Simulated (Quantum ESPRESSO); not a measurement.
## NbAgO3 under changes of volume

One of the cells (13.032 Å³/atom); the others are scaled copies at fixed shape and fractional positions:

```
Ag Nb O
1.0
     4.02399    0.00000    0.00000
     0.00000    4.02399    0.00000
     0.00000    0.00000    4.02399
Ag Nb O
1 1 3
Direct
  0.50000 0.50000 0.50000
  0.00000 0.00000 0.00000
  0.00000 0.00000 0.50000
  0.00000 0.50000 0.00000
  0.50000 0.00000 0.00000
```

The cell comes from a database or a generator and needn't be the stable form of this composition.

| Property | Result |
| --- | --- |
| Program | Quantum ESPRESSO 7.5 |
| Functional | LDA |
| Potentials or basis | GBRV 1.5 LDA |
| Cutoff | 762 eV |
| Density cutoff | 6095 eV |
| k mesh | 7 × 7 × 7 |
| Occupations | fermi-dirac, width 0.05 eV |
| Spin | no spin polarisation |

```csv
volume (Å³/atom),energy over the lowest point (meV/atom),pressure (GPa),gap on the mesh (eV)
12.250,0.00,-3.8,1.47
12.510,9.05,-8.0,1.45
12.771,24.64,-11.7,1.42
13.032,45.88,-15.0,1.39
13.292,?,?,?
13.553,102.94,-20.5,1.33
13.814,137.65,-22.8,1.30
```

Question: What does the run at 13.292 Å³/atom give?

Answer: Energy over the lowest point 72.17 meV/atom; pressure -17.9 GPa; gap on the mesh 1.36 eV.

Worked out: A Birch-Murnaghan fit of order 3 (a polynomial in V^(-2/3)) to the other rows has its minimum at 12.06 Å³/atom, just outside them, with B0 = V·E''(V) = 227 GPa and B' = 4.7. It gives 72.14 meV/atom at 13.292 Å³/atom, against the run's 72.17, and -dE/dV = -17.6 GPa, against -17.9. A straight line through the other rows of the gap, of slope -1.45 eV per unit of ln V, gives 1.36 eV, against the run's 1.36.

Energies are extrapolated to zero smearing.

Caveats: an odd mesh through Γ misses points on the zone boundary, where band edges often lie. Spin-orbit coupling on Ag, Nb is left out.

Time and hardware: 7 timed runs behind this (LDA single point; inputs of 5 atoms) took 16 to 26 s of wall time each (median 20 s), on 2 MPI ranks of Intel Xeon 6975P-C (Granite Rapids). Launch command: `OMP_NUM_THREADS=1 mpirun -n 2 pw.x -nk 2 -in pw.in > pw.out`. The hosts were shared with other jobs, which can slow a run.
